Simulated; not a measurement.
# KFeN (R3m): convergence with smearing width

Aim: find how far smearing width must go before the results for KFeN settle, at r2SCAN. This setting moves, with any that are tied to it; all else stays.

Everything below comes from runs of the program. Logs are shortened: lines on timing, memory, paths and dates and some standing lists are left out, and cuts for length are marked.

## (1) Starting point

It takes space group R3m (No. 160, trigonal). Conventional cell: a = 3.082 Å, b = 3.082 Å, c = 16.531 Å, α = 90.00°, β = 90.00°, γ = 120.00°. Around Fe (site symmetry 3m) lie 3 N at 1.83 Å. K (site symmetry 3m) is surrounded by 4 N at 2.85 to 3.28 Å and 6 K at 3.08 Å and 3 Fe at 3.19 Å. N (site symmetry 3m) has 3 Fe at 1.83 Å as nearest neighbours.

The cell comes from a database or a generator and needn't be the stable form of this composition.

## (2) With smearing width 0.3 eV

File input.yaml:

```yaml
crystal:
  lattice:
    - [1.5408392697, 0.8896039671, 5.5102646925]
    - [-1.5408392697, 0.8896039671, 5.5102646925]
    - [0.0, -1.7792079342, 5.5102646925]
  atoms:
    - { symbol: Fe, position: [0.53581867, 0.53581867, 0.53581867], spin: 3.0 }
    - { symbol: K, position: [0.028974, 0.028974, 0.028974] }
    - { symbol: "N", position: [0.227263, 0.227263, 0.227263] }
hamiltonian:
  xc: r2scan
  pseudopotentials: { kind: nc }
magnetization:
  spin_polarized: true
kpoints:
  mp_grid: { grid: [8, 8, 8] }
scf:
  occupations: { method: gaussian, width: 0.3 }
output:
  forces: true
  stress: true
  eigenvalues: true
```

Potentials or basis: PseudoDojo standard (PBE files) with NC.

Run with:

```sh
$ dft run input.yaml --threads 2 --pin off --max-ram 5632MiB --backend cpu --events-out ev --progress --plain --runs-dir out
```

Wall time 34 s (2 threads of Intel Xeon 6975P-C (Granite Rapids), shared host); peak memory 0.99 GiB.

What came out:

- Free energy: -4556.4290 eV
- Pressure: 11.1 GPa
- Largest force: 0.718 eV/Å
- Band gap on the k mesh: none (metal or under the smearing width)
- Net moment: 2.87 μB per cell
- Absolute moment: 3.19 μB per cell
- Site moments: Fe +2.51; K -0.03; N +0.09 μB

## (3) With smearing width 0.2 eV

Edit input.yaml of step 2 so:

```diff
@@ -17,3 +17,3 @@
 scf:
-  occupations: { method: gaussian, width: 0.3 }
+  occupations: { method: gaussian, width: 0.2 }
 output:
```

Potentials or basis: PseudoDojo standard (PBE files) with NC.

Run with:

```sh
$ dft run input.yaml --threads 2 --pin off --max-ram 5632MiB --backend cpu --events-out ev --progress --plain --runs-dir out
```

Wall time 34 s (2 threads of Intel Xeon 6975P-C (Granite Rapids), shared host); peak memory 0.97 GiB.

Results:

```
Free energy            : -4556.4152 eV
Pressure               : 11.4 GPa
Largest force          : 0.688 eV/Å
Band gap on the k mesh : none (metal or under the smearing width)
Net moment             : 2.92 μB per cell
Absolute moment        : 3.24 μB per cell
Site moments           : Fe +2.55; K -0.03; N +0.10 μB
```

## (4) With smearing width 0.15 eV

Edit input.yaml of step 3 so:

```diff
@@ -17,3 +17,3 @@
 scf:
-  occupations: { method: gaussian, width: 0.2 }
+  occupations: { method: gaussian, width: 0.15 }
 output:
```

Run with:

```sh
$ dft run input.yaml --threads 2 --pin off --max-ram 5632MiB --backend cpu --events-out ev --progress --plain --runs-dir out
```

Wall time 29 s (2 threads of Intel Xeon 6975P-C (Granite Rapids), shared host); peak memory 0.98 GiB.

What came out:

- Free energy: -4556.4106 eV
- Pressure: 11.7 GPa
- Largest force: 0.661 eV/Å
- Band gap on the k mesh: none (metal or under the smearing width)
- Net moment: 2.95 μB per cell
- Absolute moment: 3.27 μB per cell
- Site moments: Fe +2.56; K -0.03; N +0.10 μB

## (5) With smearing width 0.1 eV

Edit input.yaml of step 4 so:

```diff
@@ -17,3 +17,3 @@
 scf:
-  occupations: { method: gaussian, width: 0.15 }
+  occupations: { method: gaussian, width: 0.1 }
 output:
```

Run with:

```sh
$ dft run input.yaml --threads 2 --pin off --max-ram 5632MiB --backend cpu --events-out ev --progress --plain --runs-dir out
```

Run time: 32 s. Hardware: 2 threads of Intel Xeon 6975P-C (Granite Rapids), shared host; peak memory 0.98 GiB.

What came out:

```
Free energy            : -4556.4079 eV
Pressure               : 11.9 GPa
Largest force          : 0.633 eV/Å
Band gap on the k mesh : none (metal or under the smearing width)
Net moment             : 2.99 μB per cell
Absolute moment        : 3.30 μB per cell
Site moments           : Fe +2.58; K -0.03; N +0.11 μB
```

## (6) With smearing width 0.05 eV

Edit input.yaml of step 5 so:

```diff
@@ -17,3 +17,3 @@
 scf:
-  occupations: { method: gaussian, width: 0.1 }
+  occupations: { method: gaussian, width: 0.05 }
 output:
```

Potentials or basis: PseudoDojo standard (PBE files) with NC.

Run with:

```sh
$ dft run input.yaml --threads 2 --pin off --max-ram 5632MiB --backend cpu --events-out ev --progress --plain --runs-dir out
```

It took 29 s on 2 threads of Intel Xeon 6975P-C (Granite Rapids), shared host; peak memory 0.98 GiB.

Results (log left out):

- Free energy: -4556.4069 eV
- Pressure: 12.0 GPa
- Largest force: 0.626 eV/Å
- Band gap on the k mesh: none (metal or under the smearing width)
- Net moment: 3.00 μB per cell
- Absolute moment: 3.31 μB per cell
- Site moments: Fe +2.59; K -0.03; N +0.11 μB

## (7) With smearing width 0.025 eV

Edit input.yaml of step 6 so:

```diff
@@ -17,3 +17,3 @@
 scf:
-  occupations: { method: gaussian, width: 0.05 }
+  occupations: { method: gaussian, width: 0.025 }
 output:
```

Run with:

```sh
$ dft run input.yaml --threads 2 --pin off --max-ram 5632MiB --backend cpu --events-out ev --progress --plain --runs-dir out
```

Wall time 31 s (2 threads of Intel Xeon 6975P-C (Granite Rapids), shared host); peak memory 0.96 GiB.

Results (log left out):

* Free energy: -4556.4067 eV
* Pressure: 12.0 GPa
* Largest force: 0.627 eV/Å
* Band gap on the k mesh: none (metal or under the smearing width)
* Net moment: 3.00 μB per cell
* Absolute moment: 3.31 μB per cell
* Site moments: Fe +2.59; K -0.03; N +0.11 μB

## (8) With smearing width 0.01 eV

Edit input.yaml of step 7 so:

```diff
@@ -17,3 +17,3 @@
 scf:
-  occupations: { method: gaussian, width: 0.025 }
+  occupations: { method: gaussian, width: 0.01 }
 output:
```

Run with:

```sh
$ dft run input.yaml --threads 2 --pin off --max-ram 5632MiB --backend cpu --events-out ev --progress --plain --runs-dir out
```

It took 29 s on 2 threads of Intel Xeon 6975P-C (Granite Rapids), shared host; peak memory 0.98 GiB.

The run converged. Its results:

```
Free energy            : -4556.4066 eV
Pressure               : 12.0 GPa
Largest force          : 0.627 eV/Å
Band gap on the k mesh : none (metal or under the smearing width)
Net moment             : 3.00 μB per cell
Absolute moment        : 3.31 μB per cell
Site moments           : Fe +2.59; K -0.03; N +0.11 μB
```

## (9) With smearing width 0.005 eV

Edit input.yaml of step 8 so:

```diff
@@ -17,3 +17,3 @@
 scf:
-  occupations: { method: gaussian, width: 0.01 }
+  occupations: { method: gaussian, width: 0.005 }
 output:
```

Potentials or basis: PseudoDojo standard (PBE files) with NC.

Run with:

```sh
$ dft run input.yaml --threads 2 --pin off --max-ram 5632MiB --backend cpu --events-out ev --progress --plain --runs-dir out
```

The program printed:

```text
Warning: hamiltonian.xc reads the kinetic-energy density τ on the library's norm-conserving files, and those of Fe were made for PBE. With hamiltonian.pseudopotentials.accuracy and source left out, as here, a run under PBE reads other files of Fe, this project's own, so that a step between the two functionals holds that of the files too. To compare such runs, type hamiltonian.pseudopotentials: {kind: paw, frozen_core: stored} on both or, where PAW refuses one, {kind: nc, accuracy: standard}
Warning: RAYON_NUM_THREADS=2 ignored (pool sized by the plan → 2); use --threads N
basis.fft_grid_basis auto: the FFT boxes are laid along the combinations [[1, 0, -1], [0, 1, -1], [0, 0, 1]] of the cell's own vectors, 3.082, 3.082 and 5.790 Å long. The dense box has 36×36×72 points. Along the cell's own vectors, as sized, it would have 72×72×72, 4.00 times as many. Of the 6 symmetry operations that the crystal satisfies within crystal.symmetry.tolerance (time reversal apart; of a slab, those that keep its plane) the dense box along the cell's own vectors carries 6, and the one as laid loses 4 of those. basis.fft_grid_basis: typed keeps the cell's own vectors: state it where this run's energies or levels are differenced outside the engine with another run's, or held beside a run that keeps those vectors.
Engine: dft, x86_64-unknown-linux-gnu
Pseudopotentials: kind: nc
Pseudopotential: Fe, nc, valence charge 16, recommended cutoff 1224.512381 eV (normal), Fe.nc.paw (PseudoDojo's, or run here from an input of PseudoDojo's: the run reads no file of this project's for it)
Pseudopotential: K, nc, valence charge 9, recommended cutoff 1240 eV (normal), K.nc.paw
Pseudopotential: N, nc, valence charge 5, recommended cutoff 1252 eV (normal), N.nc.paw
Functional definition: r2SCAN
  parameter k0 = 0.174
  parameter k1 = 0.065
  parameter a1 = 4.9479
  exchange = r2scan_x(k0 = k0, k1 = k1, a1 = a1)
  correlation = r2scan_c
Crystal: 3 atoms, lattice volume = 45.319 Å³
Basis set: ecut = 1252 eV, 4537 PW (Γ), FFT grids on a1−a3, a2−a3, a3, exchange–correlation on 144×144×288 points (64 copies of the dense FFT grid, shifted against one another)
Bands: 21, of which v1, the nominal top of the filled ones, is band 15 counted from 1 (14 counted from 0)
Symmetry: 6 space group operations
Space group: R3m (ITA 160), of the structure as read, at distance tolerance 3.6e-5 Å
Magnetic group: BNS 160.65 (UNI 1295), of the structure as read, at distance tolerance 3.6e-5 Å
k-points: 65 of 512 (time reversal used)
Non-local potential: Fe, projectors of the file, l = 0: 2, l = 1: 2, l = 2: 2
Non-local potential: K, projectors of the file, l = 0: 2, l = 1: 2, l = 2: 1
Non-local potential: N, projectors of the file, l = 0: 2, l = 1: 2
Initial density: superposition of atomic densities (chi_scale 0.1, normalization cell, long waves kept (reshape's long-wave potential 0.11 eV rms))
Starting moments: Σ|m| = 3 μB on 1 of 3 sites
Initial wavefunctions: pseudopotential atomic-orbital guess
Functional: x = r2scan, c = r2scan; τ floored in thin density (d = 2e-4 eV/Å³)
SCF iter   1: F=—  HF=-4556.710281 eV  |F-HF|=—  |Δ(HF+E_count)|=         —  Δρ=7.57e-2 (↑6.54e-2 ↓7.57e-2)  dr2=8.05e0  dr2_τ=7.25e0  dr2_m=1.14e0  M=2.779 μB ∫|m|=3.111 μB  β_m=1.00  ethr=3.10e-3  ⟨swp⟩=12.0  Hψ=20437  notcnv=0
preconditioner: auto → Kerker (q_TF=auto, 2.547 Å⁻¹)  [metal: Δε(μ)=0.004 eV  Ē_g=12.023 eV  σ=0.005 eV  W_gap=0.40  n_scr=16 (ndim 8)  ℏωp=24.7 eV  f_vac=0.000  D(μ)=3.10/eV (n_scr^D=30)]
spin=Collinear: Kerker preconditioning applied to the charge; magnetization (m = ρ↑ − ρ↓) channel mixes plain (no charge-response kernel on spin).
SCF iter   2: F=—  HF=-4556.475796 eV  |F-HF|=—  |Δ(HF+E_count)|=   2.34e-1  Δρ=3.36e-2 (↑1.92e-2 ↓3.36e-2)  dr2=1.02e0  dr2_τ=2.58e0  dr2_m=4.87e-2  M=2.594 μB ∫|m|=3.013 μB  β_m=0.30  ethr=3.10e-3  ⟨swp⟩=2.9  Hψ=6072  notcnv=0  defer=153  κ⁻¹=1.0e0(r=1)
preconditioner: auto → none  [insulator: Δε(μ)=0.005 eV  Ē_g=12.076 eV  σ=0.005 eV  W_gap=0.55  n_scr=16 (ndim 8)  ℏωp=24.7 eV  f_vac=0.000  D(μ)=2.91/eV (n_scr^D=28)  ε∞_Penn≈5.2]
[... 9 lines left out ...]
SCF iter  11: F=—  HF=-4556.406621 eV  |F-HF|=—  |Δ(HF+E_count)|=   7.98e-7  Δρ=3.39e-5 (↑3.15e-5 ↓3.39e-5)  dr2=6.84e-7  dr2_τ=1.33e-7  dr2_m=7.92e-9  M=3.000 μB ∫|m|=3.307 μB  β_m=1.20  ethr=1.16e-8  ⟨swp⟩=2.1  Hψ=3616  notcnv=0  defer=152  κ⁻¹=2.9e-6(r=8)
SCF iter  12: F=—  HF=-4556.406621 eV  |F-HF|=—  |Δ(HF+E_count)|=   4.30e-7  Δρ=1.60e-5 (↑1.60e-5 ↓1.48e-5)  dr2=1.12e-7  dr2_τ=1.41e-7  dr2_m=2.68e-8  M=3.000 μB ∫|m|=3.307 μB  β_m=1.20  ethr=2.28e-9  ⟨swp⟩=2.2  Hψ=3791  notcnv=0  defer=152  κ⁻¹=1.7e-6(r=8)
SCF iter  13: F=-4556.406621 eV  HF=-4556.406621 eV  |F-HF|=1.81e-8  |Δ(HF+E_count)|=   9.40e-8  Δρ=6.03e-6 (↑5.58e-6 ↓6.03e-6)  dr2=2.32e-8  dr2_τ=1.33e-8  dr2_m=5.67e-10  M=3.000 μB ∫|m|=3.307 μB  ethr=3.33e-10  ⟨swp⟩=11.6  Hψ=13727  notcnv=0
SCF 1 converged in 13 iterations: F = -4556.406621 eV  dr2 = 2.32e-8
this state was not tested for a lower state beside it, because the mixer in use, unlike msr1, does not test its closes by its own steps (another_mixer; see scf.mixing.algorithm and scf.lower_state_search)
SCF converged after 13 iterations
Magnetization: 3.0000 μB (16.5000 up, 13.5000 down)
Absolute magnetization: 3.3067 μB (∫|ρ↑−ρ↓|)
Spin contamination: 0.1274 ħ² per cell (⟨S²⟩ above its minimum at these occupations)
Per-site moments (μB) at R_I (Å): [(2.5914578583523196, 0.7531202284396467), (-0.02807930281072842, 1.1775517701820928), (0.11169681599300893, 0.7531202284396467)]
Free energy (F): -4556.406621 eV
Harris-Foulkes:  -4556.406621 eV  (|F-HF|=1.81e-8)
Internal energy: -4556.406606 eV  (E = F + TS)
E sigma→0 (E₀):  -4556.406614 eV
Entropy (-TS):   -0.000015 eV (-0.005 meV/atom)
Fermi energy:    11.489165 eV
--- Per-component energies (eV) ---
  E_band       = -427.894474
  E_kinetic    = 2047.383077
  E_local      = -4891.067528  (includes V_loc(G=0)·N_el)
  E_nonlocal   = -67.965420
  E_hartree    = 1633.607356
  E_xc         = -792.180943
  E_vxc        = -843.232849  (∫ρ·V_xc dr)
  E_vtau       = 59.776792  (kinetic-family band-sum trace: ∫τ·v_τ [+ j·A + Jᵃ·Aᵃ] dr)
  E_ewald      = -2486.183147
  E_smearing   = -0.000015  (= −TS)
  E_closure    = -0.000000  (closes the sum)
  Σ components = -4556.406621   (vs F -4556.406621, Δ=0.00e0)
--- Forces (eV/Å), atoms counted from 1 ---
  atom   1  Fe     0.00000000    -0.00000000    -0.54772408
  atom   2  K      0.00000000    -0.00000000    -0.07939896
  atom   3  N      0.00000000    -0.00000000     0.62719234
  max |Σ_I F_I| component: 6.93e-5 eV/Å
--- Stress (GPa, compression-positive) ---
       17.967217       0.000000       0.000000
        0.000000      17.967217       0.000000
        0.000000       0.000000       0.112223
  P = ⅓ Tr σ = 12.0156 GPa (120.156 kbar)
--- Band table (eV; the first three rows and the last of 130) ---
  k-point 0 ↑: bands = ["-82.9244", "-47.3663", "-47.3663", "-46.9760", "-22.7509", "-5.9768", "-4.9112", "-4.5657", "-4.5657", "4.4067", "4.4067", "5.8412", "7.4315", "7.4315", "8.2049", "11.8077", "13.6348", "13.6348", "14.6275", "16.9737", "16.9737"]
  k-point 1 ↑: bands = ["-82.9239", "-47.3727", "-47.3679", "-46.9753", "-22.6984", "-5.8593", "-4.9464", "-4.7433", "-4.6278", "4.3124", "4.5768", "5.7957", "7.4111", "7.4168", "8.5407", "12.1466", "12.8977", "13.2379", "14.9454", "16.2939", "17.4377"]
  k-point 2 ↑: bands = ["-82.9227", "-47.3881", "-47.3719", "-46.9738", "-22.5684", "-5.7452", "-5.3460", "-4.7738", "-4.6334", "4.1875", "5.0301", "5.7031", "7.3799", "7.6335", "8.9931", "11.2174", "12.2684", "12.8514", "14.7757", "16.4092", "17.0624"]
  k-point 64 ↓: bands = ["-78.4334", "-42.7939", "-42.7939", "-42.6999", "-22.7835", "-6.1356", "-4.5922", "-4.5922", "-4.3420", "5.9523", "6.0568", "6.0568", "9.5079", "12.3984", "12.3984", "12.7176", "15.1528", "15.9292", "15.9292", "17.1237", "17.1237"]
```

It took 24 s on 2 threads of Intel Xeon 6975P-C (Granite Rapids), shared host; peak memory 0.98 GiB.

What came out:

- Free energy: -4556.4066 eV
- Pressure: 12.0 GPa
- Largest force: 0.627 eV/Å
- Band gap on the k mesh: none (metal or under the smearing width)
- Net moment: 3.00 μB per cell
- Absolute moment: 3.31 μB per cell
- Site moments: Fe +2.59; K -0.03; N +0.11 μB

## (10) Summary

| smearing width | energy less the tightest run, at zero smearing (meV/atom) | pressure (GPa) | largest force (eV/Å) | absolute moment (μB) | SCF cycles | CPU time (s) | peak memory (GiB) |
| --- | --- | --- | --- | --- | --- | --- | --- |
| 0.3 eV | 0.80 | 11.11 | 0.718 | 3.19 | 18 | 65 | 0.99 |
| 0.2 eV | 0.79 | 11.44 | 0.688 | 3.24 | 18 | 65 | 0.97 |
| 0.15 eV | 0.53 | 11.67 | 0.661 | 3.27 | 18 | 57 | 0.98 |
| 0.1 eV | 0.14 | 11.92 | 0.633 | 3.30 | 19 | 63 | 0.98 |
| 0.05 eV | 0.00 | 12.01 | 0.626 | 3.31 | 18 | 56 | 0.98 |
| 0.025 eV | -0.01 | 12.02 | 0.627 | 3.31 | 19 | 59 | 0.96 |
| 0.01 eV | 0.00 | 12.02 | 0.627 | 3.31 | 18 | 57 | 0.98 |
| 0.005 eV | 0.00 | 12.02 | 0.627 | 3.31 | 13 | 46 | 0.98 |

Against the tightest run, the energy stays within 1 meV/atom from 0.3 eV on; the pressure stays within 0.1 GPa from 0.1 eV on; the largest force stays within 0.005 eV/Å from 0.05 eV on; the absolute moment stays within 0.02 μB from 0.1 eV on. Narrower smearing needs a denser k mesh, so at a fixed mesh the narrowest width isn't the most accurate. The tightest run that finished is the yardstick and may itself not be fully converged.

Caveats: the magnetic or orbital state may not be the lowest; the potentials were made for another functional, which shifts forces and pressure; a cell with one magnetic atom can't hold antiferromagnetic order, which such compounds often take.
